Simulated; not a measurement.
# LaAg (P4/mmm): convergence with wavefunction cutoff

Aim: find how far wavefunction cutoff must go before the results for LaAg settle, at PBEsol. This setting moves, with any that are tied to it; all else stays.

Program: an electronic-structure code. These are calculated values, not measurements. Logs are shortened: lines on timing, memory, paths and dates and some standing lists are left out, and cuts for length are marked.

## Step 1: The structure

The structure is tetragonal, space group P4/mmm (No. 123). The conventional cell has a = 3.808 Å, b = 3.808 Å, c = 3.818 Å, α = 90.00°, β = 90.00°, γ = 90.00°. Around La (site symmetry 4/mmm) lie 8 Ag at 3.30 Å. Ag (site symmetry 4/mmm) is surrounded by 8 La at 3.30 Å.

The cell comes from a database or a generator and needn't be the stable form of this composition.

## Step 2: With wavefunction cutoff 200 eV

input.yaml reads:

```yaml
crystal:
  lattice:
    - [3.80798897, 0.0, 0.0]
    - [0.0, 3.80798897, 0.0]
    - [0.0, 0.0, 3.81828074]
  atoms:
    - { symbol: La, position: [0.5, 0.5, 0.5] }
    - { symbol: Ag, position: [0.0, 0.0, 0.0] }
hamiltonian:
  xc: pbesol
  pseudopotentials: { kind: paw_fr }
magnetization:
  noncollinear: true
  spin_orbit: true
kpoints:
  mp_grid: { grid: [6, 6, 6] }
scf:
  occupations: { method: fermi_dirac, width: 0.05 }
output:
  forces: true
  stress: true
  eigenvalues: true
basis:
  ecutwfc: "200 eV"
```

Potentials or basis: built-in PAW.

Launch:

```sh
$ dft run input.yaml --threads 2 --pin off --max-ram 5632MiB --backend cpu --events-out ev --progress --plain --runs-dir out
```

What it wrote:

```text
Warning: basis.ecutwfc = 200 eV is below the records' recommended 420 eV, and the density's cutoff is lower with it unless basis.ecutrho_ratio is high enough to keep the records' density cutoff: compare with a run at a higher cutoff
Warning: RAYON_NUM_THREADS=2 ignored (pool sized by the plan → 2); use --threads N
Engine: dft, x86_64-unknown-linux-gnu
Pseudopotentials: kind: paw_fr
Pseudopotential: La, paw_fr, valence charge 11, recommended cutoff 420 eV (normal), La.paw#standard-fr
Pseudopotential: Ag, paw_fr, valence charge 19, recommended cutoff 420 eV (normal), Ag.paw#standard-fr
Functional definition: PBEsol
  exchange = pbesol_x
  correlation = pbesol_c
non-collinear run that drives no moment, with spin-orbit: no starting moment large enough to seed its density (crystal.atoms[].spin), no starting occupations that ask for one, no magnetisation constraint and no magnetic field, so the semilocal B_xc is pinned to zero
Crystal: 2 atoms, lattice volume = 55.368 Å³
Basis set: ecut = 200 eV, 365 PW (Γ), exchange–correlation on 36×36×36 points (8 copies of the dense FFT grid, shifted against one another)
Bands: 38, of which v1, the nominal top of the filled ones, is band 30 counted from 1 (29 counted from 0)
Symmetry: 16 space group operations + 16 with time reversal
Magnetic group: BNS 123.340 (UNI 1000), of the structure as read, at distance tolerance 3.8e-5 Å
k-points: 40 of 216
Projection manifold: j_resolved (fully-relativistic pseudo-atomic orbitals)
Non-local potential: La, projectors of the file, l = 0: 3, l = 1: 4, l = 2: 4, l = 3: 6
Non-local potential: Ag, projectors of the file, l = 0: 3, l = 1: 4, l = 2: 4, l = 3: 2
PAW form: soft (Blöchl's): semilocal exchange-correlation on the pseudo side does not see the compensation charge
PAW frozen core: La, regenerated for the run's functional, and the local potential with it (the file was generated under x = pbe(κ = 0.804, μ = 0.2195149727645171), c = pbe(β = 0.06672455060314922))
PAW frozen core: Ag, regenerated for the run's functional, and the local potential with it (the file was generated under x = pbe(κ = 0.804, μ = 0.2195149727645171), c = pbe(β = 0.06672455060314922))
PAW one-centre angular grid: La, 590 points (default); XC on 64 Gauss nodes
PAW one-centre angular grid: Ag, 590 points (default); XC on 96 Gauss nodes
Initial density: superposition of atomic densities (chi_scale 0.1, normalization cell, long waves kept (reshape's long-wave potential 0.00 eV rms))
Initial wavefunctions: pseudopotential atomic-orbital guess
Functional: x = pbesol(κ = 0.804, μ = 0.12345679012345678), c = pbesol(β = 0.046)
SCF iter   1: F=—  HF=-13688.953528 eV  |F-HF|=—  |Δ(HF+E_count)|=         —  Δρ=2.98e-1  dr2=7.06e1  dr2_m=0.00e0 (ungated)  ethr=3.10e-3  |M|=0.00e0 ∫|m|=0.00e0 μB  |m|>n=0.0e0 m-floor=0.0e0 τ_xc=0.0e0  β_m=0.30  ⟨swp⟩=5.7  Hψ=3634  notcnv=0
preconditioner: auto → Kerker (q_TF=auto, 2.463 Å⁻¹)  [metal: Δε(μ)=0.024 eV  Ē_g=7.697 eV  σ=0.050 eV  W_gap=0.12  n_scr=18 (ndim 8)  ℏωp=22.3 eV  f_vac=0.000  D(μ)=4.92/eV (n_scr^D=56)]
spin=Noncollinear: Kerker preconditioning applied to the charge; magnetization (m_x, m_y, m_z) channels mix plain (no charge-response kernel on spin).
[... 10 lines left out ...]
SCF iter  10: F=—  HF=-13680.214761 eV  |F-HF|=—  |Δ(HF+E_count)|=   5.19e-6  Δρ=1.36e-6  dr2=9.37e-10  dr2_m=0.00e0 (ungated)  ethr=3.33e-10  |M|=0.00e0 ∫|m|=0.00e0 μB  |m|>n=0.0e0 m-floor=0.0e0 τ_xc=0.0e0  β_m=0.99  ⟨swp⟩=8.7  Hψ=3586  notcnv=0
SCF iter  11: F=-13680.214761 eV  HF=-13680.214761 eV  |F-HF|=1.09e-11  |Δ(HF+E_count)|=  1.00e-10  Δρ=1.97e-7  dr2=2.38e-11  dr2_m=0.00e0 (ungated)  ethr=3.12e-12  |M|=0.00e0 ∫|m|=0.00e0 μB  |m|>n=0.0e0 m-floor=0.0e0 τ_xc=0.0e0  ⟨swp⟩=1.0  Hψ=2053  notcnv=0
SCF 1 converged in 11 iterations: F = -13680.214761 eV  dr2 = 2.38e-11
SCF converged after 11 iterations
Magnetization: |M| = 0.0000 μB,  M = (+0.0000, +0.0000, +0.0000) μB
Absolute magnetization: 0.0000 μB (∫|m|)
  site 0: m = (+0.0000, +0.0000, +0.0000) μB, |m| = 0.0000 μB  (R = 1.36 Å)
  site 1: m = (+0.0000, +0.0000, +0.0000) μB, |m| = 0.0000 μB  (R = 1.36 Å)
Free energy (F): -13680.214761 eV
Harris-Foulkes:  -13680.214761 eV  (|F-HF|=1.09e-11)
Internal energy: -13680.201998 eV  (E = F + TS)
E sigma→0 (E₀):  -13680.208380 eV
Entropy (-TS):   -0.012763 eV (-6.381 meV/atom)
Fermi energy:    12.715522 eV
--- Per-component energies (eV) ---
  E_band       = -380.815009
  E_kinetic    = 751.154067
  E_local      = -3331.171232  (includes V_loc(G=0)·N_el)
  E_nonlocal   = 148.660098
  E_hartree    = 1456.317911
  E_xc         = -327.798844
  E_vxc        = -389.034172  (∫ρ·V_xc dr)
  E_paw        = -9161.276285  (= ΣΔE_a)
  E_vpaw       = -473.064506  (= ΣTr[D̂ρ^β])
  E_aug_tail   = 0.005180  (compensation charges beyond the density's cutoff)
  E_ewald      = -3216.588179
  E_core_change = 0.495286  (= ΣΔE_core)
  E_smearing   = -0.012763  (= −TS)
  E_closure    = 0.000000  (closes the sum)
  Σ components = -13680.214761   (vs F -13680.214761, Δ=0.00e0)
--- Forces (eV/Å), atoms counted from 1 ---
  atom   1  La     0.00000000    -0.00000000    -0.00000000
  atom   2  Ag    -0.00000000     0.00000000     0.00000000
  max |Σ_I F_I| component: 9.66e-30 eV/Å
--- Stress (GPa, compression-positive) ---
       -2.172566       0.000000       0.000000
        0.000000      -2.172566      -0.000000
        0.000000      -0.000000      -1.795736
  P = ⅓ Tr σ = -2.0470 GPa (-20.470 kbar)
--- Band table (eV; the first three rows and the last of 40) ---
  k-point 0: bands = ["-82.2448", "-82.2448", "-48.6931", "-48.6931", "-43.4175", "-43.4175", "-43.4134", "-43.4134", "-20.4161", "-20.4161", "-5.5624", "-5.5624", "-3.0192", "-3.0192", "-3.0142", "-3.0142", "6.9387", "6.9387", "6.9471", "6.9471", "7.5961", "7.5961", "7.6194", "7.6194", "7.6241", "7.6241", "7.8527", "7.8527", "12.7846", "12.7846", "12.7954", "12.7954", "15.2134", "15.2134", "15.2216", "15.2216", "15.3320", "15.3320"]
  k-point 1: bands = ["-82.2186", "-82.2186", "-48.6511", "-48.6511", "-43.3841", "-43.3841", "-43.3642", "-43.3642", "-20.3904", "-20.3904", "-5.5997", "-5.5997", "-3.1454", "-3.1454", "-2.9903", "-2.9903", "7.0449", "7.0449", "7.0643", "7.0643", "7.7375", "7.7375", "7.7677", "7.7677", "7.9942", "7.9942", "8.0578", "8.0578", "12.7464", "12.7464", "12.9611", "12.9611", "15.0324", "15.0324", "15.1352", "15.1352", "15.1889", "15.1889"]
  k-point 2: bands = ["-82.2304", "-82.2304", "-48.6596", "-48.6596", "-43.3843", "-43.3843", "-43.3817", "-43.3817", "-20.3647", "-20.3647", "-5.7010", "-5.7010", "-3.3754", "-3.3754", "-2.9675", "-2.9675", "7.0370", "7.0370", "7.2961", "7.2961", "7.7423", "7.7423", "7.8421", "7.8421", "7.9609", "7.9609", "9.2068", "9.2068", "12.4257", "12.4257", "12.6341", "12.6341", "14.3771", "14.3771", "14.5151", "14.5151", "15.3898", "15.3898"]
  k-point 39: bands = ["-82.2280", "-82.2280", "-48.6972", "-48.6972", "-43.4231", "-43.4231", "-43.4183", "-43.4183", "-20.2561", "-20.2561", "-5.9633", "-5.9633", "-3.5868", "-3.5868", "-3.5798", "-3.5798", "7.3093", "7.3093", "7.3161", "7.3161", "7.6867", "7.6867", "8.2204", "8.2204", "8.2341", "8.2341", "11.0921", "11.0921", "11.1789", "11.1789", "11.1848", "11.1848", "13.1322", "13.1322", "15.4423", "15.4423", "15.4605", "15.4605"]
```

Wall time 4.3 s (2 threads of Intel Xeon Platinum 8259CL at 2.50GHz (Skylake/Cascade Lake), shared host); peak memory 0.52 GiB.

Results:

* Free energy: -13680.2148 eV
* Pressure: -2.0 GPa
* Band gap on the k mesh: none (metal or under the smearing width)

## Step 3: With wavefunction cutoff 250 eV

Edit input.yaml of step 2 so:

```diff
@@ -23,2 +23,2 @@
 basis:
-  ecutwfc: "200 eV"
+  ecutwfc: "250 eV"
```

Potentials or basis: built-in PAW.

Launch:

```sh
$ dft run input.yaml --threads 2 --pin off --max-ram 5632MiB --backend cpu --events-out ev --progress --plain --runs-dir out
```

Wall time 4.6 s (2 threads of Intel Xeon Platinum 8259CL at 2.50GHz (Skylake/Cascade Lake), shared host); peak memory 0.54 GiB.

Results:

* Free energy: -13689.8595 eV
* Pressure: -1.7 GPa
* Band gap on the k mesh: none (metal or under the smearing width)

## Step 4: With wavefunction cutoff 300 eV

Edit input.yaml of step 3 so:

```diff
@@ -23,2 +23,2 @@
 basis:
-  ecutwfc: "250 eV"
+  ecutwfc: "300 eV"
```

Launch:

```sh
$ dft run input.yaml --threads 2 --pin off --max-ram 5632MiB --backend cpu --events-out ev --progress --plain --runs-dir out
```

Run time: 5.8 s. Hardware: 2 threads of Intel Xeon Platinum 8259CL at 2.50GHz (Skylake/Cascade Lake), shared host; peak memory 0.56 GiB.

What came out:

```yaml
Free_energy: -13691.3090 eV
Pressure: -2.2 GPa
Band_gap_on_the_k_mesh: none (metal or under the smearing width)
```

## Step 5: With wavefunction cutoff 350 eV

Edit input.yaml of step 4 so:

```diff
@@ -23,2 +23,2 @@
 basis:
-  ecutwfc: "300 eV"
+  ecutwfc: "350 eV"
```

Launch:

```sh
$ dft run input.yaml --threads 2 --pin off --max-ram 5632MiB --backend cpu --events-out ev --progress --plain --runs-dir out
```

Wall time 7 s (2 threads of Intel Xeon Platinum 8259CL at 2.50GHz (Skylake/Cascade Lake), shared host); peak memory 0.56 GiB.

Results:

| Quantity | Value |
| --- | --- |
| Free energy | -13691.4634 eV |
| Pressure | -2.1 GPa |
| Band gap on the k mesh | none (metal or under the smearing width) |

## Step 6: With wavefunction cutoff 400 eV

Edit input.yaml of step 5 so:

```diff
@@ -23,2 +23,2 @@
 basis:
-  ecutwfc: "350 eV"
+  ecutwfc: "400 eV"
```

Potentials or basis: built-in PAW.

Launch:

```sh
$ dft run input.yaml --threads 2 --pin off --max-ram 5632MiB --backend cpu --events-out ev --progress --plain --runs-dir out
```

Run time: 8.7 s. Hardware: 2 threads of Intel Xeon Platinum 8259CL at 2.50GHz (Skylake/Cascade Lake), shared host; peak memory 0.59 GiB.

The run converged. Its results:

| Property | Result |
| --- | --- |
| Free energy | -13691.4711 eV |
| Pressure | -2.1 GPa |
| Band gap on the k mesh | none (metal or under the smearing width) |

## Step 7: With wavefunction cutoff 450 eV

Edit input.yaml of step 6 so:

```diff
@@ -23,2 +23,2 @@
 basis:
-  ecutwfc: "400 eV"
+  ecutwfc: "450 eV"
```

Launch:

```sh
$ dft run input.yaml --threads 2 --pin off --max-ram 5632MiB --backend cpu --events-out ev --progress --plain --runs-dir out
```

Wall time 11 s (2 threads of Intel Xeon Platinum 8259CL at 2.50GHz (Skylake/Cascade Lake), shared host); peak memory 0.64 GiB.

It converged, with:

```
Free energy            : -13691.4720 eV
Pressure               : -2.1 GPa
Band gap on the k mesh : none (metal or under the smearing width)
```

## Step 8: With wavefunction cutoff 500 eV

Edit input.yaml of step 7 so:

```diff
@@ -23,2 +23,2 @@
 basis:
-  ecutwfc: "450 eV"
+  ecutwfc: "500 eV"
```

Launch:

```sh
$ dft run input.yaml --threads 2 --pin off --max-ram 5632MiB --backend cpu --events-out ev --progress --plain --runs-dir out
```

It took 11 s on 2 threads of Intel Xeon Platinum 8259CL at 2.50GHz (Skylake/Cascade Lake), shared host; peak memory 0.67 GiB.

Results (log left out):

```
Free energy            : -13691.4727 eV
Pressure               : -2.1 GPa
Band gap on the k mesh : none (metal or under the smearing width)
```

## Step 9: With wavefunction cutoff 600 eV

Edit input.yaml of step 8 so:

```diff
@@ -23,2 +23,2 @@
 basis:
-  ecutwfc: "500 eV"
+  ecutwfc: "600 eV"
```

Potentials or basis: built-in PAW.

Launch:

```sh
$ dft run input.yaml --threads 2 --pin off --max-ram 5632MiB --backend cpu --events-out ev --progress --plain --runs-dir out
```

Wall time 13 s (2 threads of Intel Xeon Platinum 8259CL at 2.50GHz (Skylake/Cascade Lake), shared host); peak memory 0.73 GiB.

Results (log left out):

```
Free energy            : -13691.4729 eV
Pressure               : -2.1 GPa
Band gap on the k mesh : none (metal or under the smearing width)
```

## Step 10: With wavefunction cutoff 800 eV

Edit input.yaml of step 9 so:

```diff
@@ -23,2 +23,2 @@
 basis:
-  ecutwfc: "600 eV"
+  ecutwfc: "800 eV"
```

Launch:

```sh
$ dft run input.yaml --threads 2 --pin off --max-ram 5632MiB --backend cpu --events-out ev --progress --plain --runs-dir out
```

Run time: 20 s. Hardware: 2 threads of Intel Xeon Platinum 8259CL at 2.50GHz (Skylake/Cascade Lake), shared host; peak memory 0.87 GiB.

It converged, with:

```yaml
Free_energy: -13691.4731 eV
Pressure: -2.1 GPa
Band_gap_on_the_k_mesh: none (metal or under the smearing width)
```

## Step 11: The series at a glance

```csv
wavefunction cutoff,"energy less the tightest run, at zero smearing (meV/atom)",pressure (GPa),SCF cycles,CPU time (s),peak memory (GiB)
200 eV,5628.93,-2.05,11,8,0.52
250 eV,806.70,-1.75,10,8.8,0.54
300 eV,82.04,-2.19,10,11,0.56
350 eV,4.86,-2.11,10,13,0.56
400 eV,0.98,-2.12,10,17,0.59
450 eV,0.52,-2.12,10,21,0.64
500 eV,0.19,-2.12,10,22,0.67
600 eV,0.10,-2.12,10,25,0.73
800 eV,0.00,-2.12,10,40,0.87
```

Against the tightest run, the energy stays within 1 meV/atom from 400 eV on; the pressure stays within 0.1 GPa from 300 eV on. The tightest run that finished is the yardstick and may itself not be fully converged.

Caveats: the PAW data sets come from PBE, with cores solved anew for the run's functional, which leaves a small shift of forces and pressure.
